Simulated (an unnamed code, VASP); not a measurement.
Given: the input of a run of the unnamed code on MgF2.

File input.yaml:

```yaml
crystal:
  lattice:
    - [3.244855, 0.0, 0.0]
    - [0.0, 1.4153585, 3.495632]
    - [0.0, -1.4153585, 3.495632]
  atoms:
    - { symbol: Mg, position: [0.5, 0.987118, 0.987118] }
    - { symbol: F, position: [0.5, 0.7001215, 0.7001215] }
    - { symbol: F, position: [0.0, 0.437761, 0.437761] }
hamiltonian:
  xc: { exchange: pbe, correlation: pbe, exx: { coeff: 0.25, omega: 0.3 } }
  pseudopotentials: { kind: paw }
kpoints:
  mp_grid: { grid: [4, 5, 5] }
scf:
  occupations: { method: fermi_dirac, width: 0.05 }
output:
  forces: true
  stress: true
  eigenvalues: true
```

Potentials or basis: unnamed-code PAW.

Command:

```sh
$ dft run input.yaml --threads 2 --pin off --max-ram 5632MiB --backend cpu --events-out ev --progress --plain --runs-dir out
```

Q: Set up the same calculation for VASP 6.6.1. Potentials there: VASP PAW PBE potentials, release 64 (Mg, F).

A: As run (the cutoff follows the program's own potentials):

POSCAR

```
MgF2
1.0
    3.2448550000      0.0000000000      0.0000000000
    0.0000000000      1.4153585000      3.4956320000
    0.0000000000     -1.4153585000      3.4956320000
Mg F
1 2
Direct
    0.5000000000      0.9871180000      0.9871180000
    0.5000000000      0.7001215000      0.7001215000
    0.0000000000      0.4377610000      0.4377610000
```

Contents of INCAR.step1:

```
PREC = Accurate
ENCUT = 520
EDIFF = 1E-5
ISMEAR = -1
SIGMA = 0.05
LREAL = False
LASPH = True
NELM = 60
ALGO = Normal
ISIF = 2
LWAVE = True
LCHARG = False
GGA = PE
```

File INCAR.step2:

```
PREC = Accurate
ENCUT = 520
EDIFF = 1E-6
ISMEAR = -1
SIGMA = 0.05
LREAL = False
LASPH = True
NELM = 60
ALGO = Normal
ISIF = 2
LWAVE = False
LCHARG = False
GGA = PE
LHFCALC = True
HFSCREEN = 0.3
AEXX = 0.25
PRECFOCK = Fast
ISTART = 1
```

KPOINTS

```
Automatic mesh
0
Gamma
  4 5 5
```

Potentials or basis: VASP PAW PBE potentials, release 64 (Mg, F).

Launch:

```bash
$ cat potpaw_PBE.64/Mg/POTCAR potpaw_PBE.64/F/POTCAR > POTCAR
$ cp INCAR.step1 INCAR
$ mpirun -np 1 vasp_std > vasp.out
$ cp INCAR.step2 INCAR
$ mpirun -np 1 vasp_std > vasp.out
```

Both were run:

|  | VASP | unnamed code | unnamed code less VASP |
| --- | --- | --- | --- |
| gap on the k mesh at the Fermi level (eV) | 7.59 | 7.67 | +0.078 |
| least direct gap on the mesh (eV) | 8.07 | 8.15 | +0.077 |
| pressure (GPa) | -4.2 | -3.7 | +0.51 |
| largest component of the traceless stress (GPa) | 0.35 | 0.38 | +0.030 |
| rms of the force components (eV/Å) | 0.022 | 0.022 | -0.0002 |

Atom by atom the forces differ by 0.004 eV/Å (rms over components). With one functional, cell and mesh, what is left measures potentials, basis and numerics. The two sets of potentials don't hold the same shells in valence.

Caveats: the k mesh is coarse (spacing up to 0.48 Å⁻¹), so the values aren't converged, least of all with exact exchange; the PAW data sets were made with another functional, which shifts forces and pressure a little (VASP); an odd mesh through Γ misses points on the zone boundary, where band edges often lie (VASP); odd divisions of the mesh miss points on the zone boundary, where band edges often lie, so the gap on the mesh can be too wide (unnamed code); the pressure holds a Pulay correction of +0.3 GPa for the finite cutoff (unnamed code); the PAW data sets come from PBE, with cores solved anew for the run's functional, which leaves a small shift of forces and pressure (unnamed code); the thresholds are loose for stress (unnamed code).

How long it took:

- unnamed code: 19 s of wall time on 1 NVIDIA H100 GPU, with 2 threads of an AMD EPYC 7R13 (Zen 3).

Each run was timed once on a shared host, so it is rough. A time includes anything else that the run computed. The unnamed code was a development build. These times show the scale of the cost.
